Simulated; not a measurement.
# LiCl (Fm-3m): from the first guess to the electronic structure

Aim: bring LiCl (Fm-3m) to zero pressure, then compute its bands, density of states and charges.

The COD entry's cell or inner coordinates are ideal or old and differ from later refinements, so a difference from it is no clean test against experiment.

Program: an electronic-structure code. Level of theory: DFT PBEsol, scalar-relativistic, plane waves, PAW. These are calculated values, not measurements.

**1. The system as given**

Symmetry: Fm-3m, No. 225, cubic system. The conventional cell has a = 5.147 Å, b = 5.147 Å, c = 5.147 Å, α = 90.00°, β = 90.00°, γ = 90.00°. Around Li (site symmetry m-3m) lie 6 Cl at 2.57 Å. Around Cl (site symmetry m-3m) lie 6 Li at 2.57 Å.

Structure file:

```xyz
2
Lattice="0.0000 2.5733 2.5733 2.5733 0.0000 2.5733 2.5733 2.5733 0.0000" Properties=species:S:1:pos:R:3 pbc="T T T"
Li    0.0000    0.0000    0.0000
Cl    2.5733    2.5733    2.5733
```

**2. At the starting volume**

File input.yaml:

```yaml
crystal:
  lattice:
    - [0.0, 2.5732808599, 2.5732808599]
    - [2.5732808599, 0.0, 2.5732808599]
    - [2.5732808599, 2.5732808599, 0.0]
  atoms:
    - { symbol: Li, position: [0.0, 0.0, 0.0] }
    - { symbol: Cl, position: [0.5, 0.5, 0.5] }
basis:
  ecutwfc: 420
  ecutrho_ratio: 4
kpoints:
  mp_grid: { grid: [10, 10, 10] }
hamiltonian:
  xc: pbesol
scf:
  occupations: { method: gaussian, width: 0.05 }
output:
  forces: true
  stress: true
  eigenvalues: true
```

After this run come: A step to a new volume; Next volume: 16.236 Å³/atom; Bands and density of states at the final cell.

What does the calculation give? Wanted: space group; conventional cell; volume; pressure; gap.

As calculated:

| quantity | value |
| --- | --- |
| space group | Fm-3m (No. 225) |
| conventional cell | a = 5.064 Å, b = 5.064 Å, c = 5.064 Å, α = 90.00°, β = 90.00°, γ = 90.00° |
| volume | 16.236 Å³/atom |
| pressure | 0.00 GPa |
| gap | 6.35 eV on the path, direct |

**Reading.** Over the 3 runs shown the cell moved from 17.04 to 16.24 Å³/atom, a change of -4.7 %, where the pressure is zero within 0.01 GPa. The valence top lies between K and Γ and the conduction bottom at Γ, 6.35 eV higher: a direct gap; the top 0.3 eV of the valence band is led by Cl 3p (100 % of the projected weight), the lowest 1 eV of the conduction band by Li 2s (70 % of the projected weight). It is the Kohn-Sham gap of a semilocal functional; such gaps usually fall short of measured ones. Against the measured lattice constant a of LiCl, 5.13988 Å (298.15 K; a printed reference work, data compilation), the calculated 5.064 Å is off by -1.5 %. The calculation is for 0 K without zero-point motion.

**Sources of the measured values.**

A printed reference work, data compilation reports, for a bulk crystal of LiCl at 298.15 K: lattice constant a 5.13988 Å.

Cost: 4 timed runs behind this (PBEsol single point; inputs of 2 atoms) took 0.65 to 1.5 s of wall time each, on 4 threads (processor not recorded). The program was a development build.
